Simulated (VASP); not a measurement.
# Co3O4 (Fd-3m) in VASP: further runs

One crystal, Co3O4, is run at these levels: PBE; tasks: single point.

Program: VASP 6.6.1. These are calculated values, not measurements. Logs are shortened: lines on timing, memory, paths and dates and some standing lists are left out, and cuts for length are marked.

## Step 1: The structure

Symmetry: Fd-3m, No. 227, cubic system. The conventional cell has a = 8.084 Å, b = 8.084 Å, c = 8.084 Å, α = 90.00°, β = 90.00°, γ = 90.00°. Co (site symmetry -43m) is surrounded by 4 O at 1.93 Å. Co (site symmetry -3m) is surrounded by 6 O at 1.92 Å. O (site symmetry 3m) is surrounded by 4 Co at 1.92 to 1.93 Å.

## Step 2: Single point, PBE

File INCAR:

```
PREC = Accurate
ENCUT = 520
EDIFF = 1E-7
ISMEAR = -1
SIGMA = 0.1
LREAL = False
LASPH = True
NELM = 100
ALGO = Normal
ISIF = 2
LWAVE = False
LCHARG = False
GGA = PE
NBANDS = 64
```

File KPOINTS:

```
regular mesh
0
Gamma
  3 3 3
```

File POSCAR:

```
Co3O4
1.0
    0.0000000000      4.0418500000      4.0418500000
    4.0418500000      0.0000000000      4.0418500000
    4.0418500000      4.0418500000      0.0000000000
Co O
6 8
Direct
    0.7500000000      0.7500000000      0.7500000000
    0.5000000000      0.5000000000      0.5000000000
    0.1250000000      0.1250000000      0.1250000000
    0.6250000000      0.1250000000      0.1250000000
    0.1250000000      0.1250000000      0.6250000000
    0.1250000000      0.6250000000      0.1250000000
    0.8882000000      0.8882000000      0.8882000000
    0.9146000000      0.3618000000      0.3618000000
    0.8882000000      0.8882000000      0.3354000000
    0.3618000000      0.9146000000      0.3618000000
    0.3354000000      0.8882000000      0.8882000000
    0.3618000000      0.3618000000      0.3618000000
    0.8882000000      0.3354000000      0.8882000000
    0.3618000000      0.3618000000      0.9146000000
```

Potentials or basis: VASP PAW PBE potentials, release 64 (Co, O).

Run with:

```console
> cat potpaw_PBE.64/Co/POTCAR potpaw_PBE.64/O/POTCAR > POTCAR
> mpirun -np 1 vasp_std > vasp.out
```

OUTCAR:

```text
PREC = Accurate
   ENCUT = 520
   EDIFF = 1E-7
   ISMEAR = -1
   LREAL = False
   LASPH = True
   NELM = 100
   ISIF = 2
   GGA = PE

 ion  position               nearest neighbor table
   1  0.750  0.750  0.750-   7 1.93   9 1.93  11 1.93  13 1.93
   2  0.500  0.500  0.500-  12 1.93  10 1.93   8 1.93  14 1.93
   3  0.125  0.125  0.125-   8 1.92   9 1.92  10 1.92  11 1.92  13 1.92  14 1.92   4 2.86   5 2.86
                             6 2.86   5 2.86   6 2.86   4 2.86
   4  0.625  0.125  0.125-   9 1.92  10 1.92  13 1.92  14 1.92   7 1.92  12 1.92   3 2.86   5 2.86
                             6 2.86   3 2.86   5 2.86   6 2.86
   5  0.125  0.125  0.625-   8 1.92  10 1.92  11 1.92  13 1.92  12 1.92   7 1.92   3 2.86   3 2.86
                             4 2.86   6 2.86   6 2.86   4 2.86
   6  0.125  0.625  0.125-   8 1.92   9 1.92  11 1.92  14 1.92  12 1.92   7 1.92   3 2.86   5 2.86
                             3 2.86   4 2.86   5 2.86   4 2.86
   7  0.888  0.888  0.888-   4 1.92   5 1.92   6 1.92   1 1.93
   8  0.915  0.362  0.362-   5 1.92   6 1.92   3 1.92   2 1.93
   9  0.888  0.888  0.335-   4 1.92   6 1.92   3 1.92   1 1.93
  10  0.362  0.915  0.362-   4 1.92   5 1.92   3 1.92   2 1.93
  11  0.335  0.888  0.888-   5 1.92   6 1.92   3 1.92   1 1.93
  12  0.362  0.362  0.362-   4 1.92   5 1.92   6 1.92   2 1.93
  13  0.888  0.335  0.888-   4 1.92   5 1.92   3 1.92   1 1.93
  14  0.362  0.362  0.915-   4 1.92   6 1.92   3 1.92   2 1.93

  LATTYP: Found a face centered cubic cell.
 ALAT       =     8.0837000000

  Lattice vectors:

 A1 = (   0.0000000000,   4.0418500000,   4.0418500000)
 A2 = (   4.0418500000,   0.0000000000,   4.0418500000)
 A3 = (   4.0418500000,   4.0418500000,   0.0000000000)

Analysis of symmetry for initial positions (statically):
=====================================================================
 Subroutine PRICEL returns:
 Original cell was already a primitive cell.

 Routine SETGRP: Setting up the symmetry group for a
 face centered cubic supercell.

 Subroutine GETGRP returns: Found 48 space group operations
 (whereof 24 operations were pure point group operations)
 out of a pool of 48 trial point group operations.

The static configuration has the point symmetry T_d .
 The point group associated with its full space group is O_h .

Analysis of symmetry for dynamics (positions and initial velocities):
=====================================================================
 Subroutine PRICEL returns:
 Original cell was already a primitive cell.

 Routine SETGRP: Setting up the symmetry group for a
 face centered cubic supercell.

 Subroutine GETGRP returns: Found 48 space group operations
 (whereof 24 operations were pure point group operations)
 out of a pool of 48 trial point group operations.

The dynamic configuration has the point symmetry T_d .
 The point group associated with its full space group is O_h .

 Subroutine INISYM returns: Found 48 space group operations
 (whereof 24 operations are pure point group operations),
 and found     1 'primitive' translations

----------------------------------------------------------------------------------------

                                     Primitive cell

  volume of cell :     132.0598

  direct lattice vectors                    reciprocal lattice vectors
     0.000000000  4.041850000  4.041850000    -0.123705729  0.123705729  0.123705729
     4.041850000  0.000000000  4.041850000     0.123705729 -0.123705729  0.123705729
     4.041850000  4.041850000  0.000000000     0.123705729  0.123705729 -0.123705729

  length of vectors
     5.716039087  5.716039087  5.716039087     0.214264607  0.214264607  0.214264607

  position of ions in fractional coordinates (direct lattice)
     0.750000000  0.750000000  0.750000000
     0.500000000  0.500000000  0.500000000
     0.125000000  0.125000000  0.125000000
     0.625000000  0.125000000  0.125000000
     0.125000000  0.125000000  0.625000000
     0.125000000  0.625000000  0.125000000
     0.888200000  0.888200000  0.888200000
     0.914600000  0.361800000  0.361800000
     0.888200000  0.888200000  0.335400000
     0.361800000  0.914600000  0.361800000
     0.335400000  0.888200000  0.888200000
     0.361800000  0.361800000  0.361800000
     0.888200000  0.335400000  0.888200000
     0.361800000  0.361800000  0.914600000

  ion indices of the primitive-cell ions
   primitive index   ion index
                 1           1
                 2           2
                 3           3
                 4           4
                 5           5
                 6           6
                 7           7
                 8           8
                 9           9
                10          10
                11          11
                12          12
                13          13
                14          14

----------------------------------------------------------------------------------------

 KPOINTS: regular mesh

Automatic generation of k-mesh.
 Grid dimensions read from file:
 generate k-points for:    3    3    3

 Generating k-lattice:

  Cartesian coordinates                     Fractional coordinates (reciprocal lattice)
    -0.041235243  0.041235243  0.041235243     0.333333333  0.000000000  0.000000000
     0.041235243 -0.041235243  0.041235243     0.000000000  0.333333333  0.000000000
     0.041235243  0.041235243 -0.041235243     0.000000000  0.000000000  0.333333333

  Length of vectors
     0.071421536  0.071421536  0.071421536

  Shift w.r.t. Gamma in fractional coordinates (k-lattice)
     0.000000000  0.000000000  0.000000000

 Subroutine IBZKPT returns following result:
 ===========================================

 Found      4 irreducible k-points:

 Following reciprocal coordinates:
            Coordinates               Weight
  0.000000  0.000000  0.000000      1.000000
  0.333333  0.000000  0.000000      8.000000
  0.333333  0.333333  0.000000      6.000000
 -0.333333  0.333333  0.000000     12.000000
   k-points           NKPTS =      4   k-points in BZ     NKDIM =      4   number of bands    NBANDS=     64
   number of dos      NEDOS =    301   number of ions     NIONS =     14
   total plane-waves  NPLWV = 110592
   dimension x,y,z NGX =    48 NGY =   48 NGZ =   48
   dimension x,y,z NGXF=    96 NGYF=   96 NGZF=   96
   ions per type =               6   8
   NGX,Y,Z   is equivalent  to a cutoff of  13.96, 13.96, 13.96 a.u.
   NGXF,Y,Z  is equivalent  to a cutoff of  27.92, 27.92, 27.92 a.u.
 SYSTEM =  unknown system
   PREC   = accura    normal or accurate (medium, high low for compatibility)
   ISTART =      0    job   : 0-new  1-cont  2-samecut
   ICHARG =      2    charge: 1-file 2-atom 10-const
   ISPIN  =      1    spin polarized calculation?
   LNONCOLLINEAR =      F non collinear calculations
   LSORBIT =      F    spin-orbit coupling
   LASPH  =      T    aspherical Exc in radial PAW
   ENCUT  =  520.0 eV  38.22 Ry    6.18 a.u.  10.63 10.63 10.63*2*pi/ulx,y,z
   NELM   =    100;   NELMIN=  2; NELMDL= -5     # of ELM steps
   EDIFF  = 0.1E-06   stopping-criterion for ELM
   LREAL  =      F    real-space projection
   EDIFFG = 0.1E-05   stopping-criterion for IOM
   NSW    =      0    number of steps for IOM
   IBRION =     -1    ionic relax: 0-MD 1-quasi-New 2-CG
   NFREE  =      0    steps in history (QN), initial steepest desc. (CG)
   ISIF   =      2    stress and relaxation
   ISYM   =      2    0-nonsym 1-usesym 2-fastsym
   POTIM  = 0.5000    time-step for ionic-motion
   TEBEG  =    0.0;   TEEND  =   0.0 temperature during run
   PSTRESS=    0.0 pullay stress
   NELECT =     102.0000    total number of electrons
   NUPDOWN=      -1.0000    fix difference up-down
   EMIN   =  10.00;   EMAX   =-10.00  energy-range for DOS
   EFERMI =   0.00;   METHOD = LEGACY
   ISMEAR =    -1;   SIGMA  =   0.10  broadening in eV -4-tet -1-fermi 0-gaus
   EFERMI_NEDOS =   21; number of points for ismear=-14 and -15
   IALGO  =     38    algorithm
   IMIX   =      4    mixing-type and parameters
     AMIX     =   0.40;   BMIX     =  1.00
     AMIX_MAG =   1.60;   BMIX_MAG =  1.00
  volume/ion in A,a.u.               =       9.43        63.66
  Fermi-wavevector in a.u.,A,eV,Ry     =   1.502051  2.838465 30.696885  2.256157
  Thomas-Fermi vector in A             =   2.613342
   LORBIT       =      0    0 simple, 1 ext, 2 COOP (PROOUT), +10 PAW based schemes
   GGA     = PE    functional components
[... 5 lines left out ...]
 non-spin polarized calculation
  energy-cutoff  :      520.00
  volume of cell :      132.06
 maximum number of plane-waves:      3561
 NGX is ok and might be reduce to    42
   NGX = 21   NGY = 21   NGZ = 21

 number of electron     101.9999998 magnetization

 Free energy of the ion-electron system (eV)
  ---------------------------------------------------
  ext. energy  EPLUGINS =         0.00000000
  ---------------------------------------------------
  free energy    TOTEN  =       -94.94936390 eV

  energy without entropy =      -94.43322081  energy(sigma->0) =      -94.69129236

 E-fermi :   6.9853     XC(G=0): -12.0730

 val. band max:        6.9418693811   @ k =  -0.3333   0.3333   0.0000
 cond. band min:       7.0341019579   @ k =  -0.3333   0.3333   0.0000
 fundamental gap:      0.0922325768
 Fermi energy:         6.9852986147

 k-point     1 :       0.0000    0.0000    0.0000
  band No.  band energies     occupation
      1     -13.9207      2.00000
      2     -12.5234      2.00000
      3     -12.2120      2.00000
      4     -12.2120      2.00000
      5     -12.2120      2.00000
      6     -12.1652      2.00000
[... 55 lines left out ...]
     62       8.9179      0.00000
     63      10.4617      0.00000

 k-point     2 :       0.3333    0.0000    0.0000
  band No.  band energies     occupation
      1     -13.6516      2.00000
      2     -12.7991      2.00000
      3     -12.2919      2.00000
      4     -12.2551      2.00000
      5     -12.2551      2.00000
      6     -12.1790      2.00000
[... 55 lines left out ...]
     62       8.7882      0.00000
     63      11.7000      0.00000

 k-point     3 :       0.3333    0.3333    0.0000
  band No.  band energies     occupation
      1     -13.5504      2.00000
      2     -12.8340      2.00000
      3     -12.3031      2.00000
      4     -12.3031      2.00000
      5     -12.2979      2.00000
      6     -12.2641      2.00000
[... 55 lines left out ...]
     62       8.7275      0.00000
     63      12.2351      0.00000

 k-point     4 :      -0.3333    0.3333    0.0000
  band No.  band energies     occupation
      1     -13.3333      2.00000
      2     -13.0279      2.00000
      3     -12.5138      2.00000
      4     -12.2950      2.00000
      5     -12.2551      2.00000
      6     -12.1291      2.00000
[... 55 lines left out ...]
     62       8.6947      0.00000
     63      13.0767      0.00000
 [bands above 63 left out]

------------------------ aborting loop because EDIFF is reached ----------------------------------------

  FORCE on cell =-STRESS in cart. coord.  units (eV):
  Direction    XX          YY          ZZ          XY          YZ          ZX
  --------------------------------------------------------------------------------------
  -------------------------------------------------------------------------------------
  Total       -1.3887648     -1.3887648     -1.3887648     -0.0000000      0.0000000      0.0000000
  in kB      -16.8487903    -16.8487903    -16.8487903     -0.0000000      0.0000000      0.0000000
  external PRESSURE =     -16.8487903 kB  Pullay stress =       0.0000000 kB

 VOLUME and BASIS-vectors are now :
 -----------------------------------------------------------------------------
  energy-cutoff  :      520.00
  volume of cell :      132.06
      direct lattice vectors                 reciprocal lattice vectors
     0.000000000  4.041850000  4.041850000    -0.123705729  0.123705729  0.123705729
     4.041850000  0.000000000  4.041850000     0.123705729 -0.123705729  0.123705729
     4.041850000  4.041850000  0.000000000     0.123705729  0.123705729 -0.123705729

 POSITION                                       TOTAL-FORCE (eV/Angst)
 -----------------------------------------------------------------------------------
      6.06278      6.06278      6.06278         0.000000      0.000000      0.000000
      4.04185      4.04185      4.04185         0.000000      0.000000      0.000000
      1.01046      1.01046      1.01046         0.000000      0.000000      0.000000
      1.01046      3.03139      3.03139         0.000000      0.000000      0.000000
      3.03139      3.03139      1.01046         0.000000      0.000000      0.000000
      3.03139      1.01046      3.03139         0.000000      0.000000      0.000000
      7.17994      7.17994      7.17994        -0.456370     -0.456370     -0.456370
      2.92468      5.15902      5.15902         0.456370     -0.456370     -0.456370
      4.94561      4.94561      7.17994         0.456370      0.456370     -0.456370
      5.15902      2.92468      5.15902        -0.456370      0.456370     -0.456370
      7.17994      4.94561      4.94561        -0.456370      0.456370      0.456370
      2.92468      2.92468      2.92468         0.456370      0.456370      0.456370
      4.94561      7.17994      4.94561         0.456370     -0.456370      0.456370
      5.15902      5.15902      2.92468        -0.456370     -0.456370      0.456370
 -----------------------------------------------------------------------------------
    total drift:                               -0.000000     -0.000000      0.000000

  FREE ENERGIE OF THE ION-ELECTRON SYSTEM (eV)
  ---------------------------------------------------
  free  energy   TOTEN  =       -94.9493639019 eV

  energy  without entropy=      -94.4332208119  energy(sigma->0) =      -94.69129236
```

Run time: 76 s. Hardware: 1 thread of Intel Xeon Platinum 8488C (Sapphire Rapids), shared host; peak memory 0.31 GiB.

What came out:

- Free energy: -94.9494 eV
- Pressure: -1.7 GPa
- Largest force: 0.790 eV/Å
- Band gap on the k mesh: 0.09 eV, direct

Forces on the atoms (eV/Å):
```
Co   0.000  0.000  0.000
Co   0.000  0.000  0.000
Co   0.000  0.000  0.000
Co   0.000  0.000  0.000
Co   0.000  0.000  0.000
Co   0.000  0.000  0.000
O   -0.456 -0.456 -0.456
O    0.456 -0.456 -0.456
O    0.456  0.456 -0.456
O   -0.456  0.456 -0.456
O   -0.456  0.456  0.456
O    0.456  0.456  0.456
O    0.456 -0.456  0.456
O   -0.456 -0.456  0.456
```

Caveat: the k mesh is coarse (spacing up to 0.45 Å⁻¹), so the values aren't converged; an odd mesh through Γ misses points on the zone boundary, where band edges often lie.

(Part 1 of 2 ends here.)
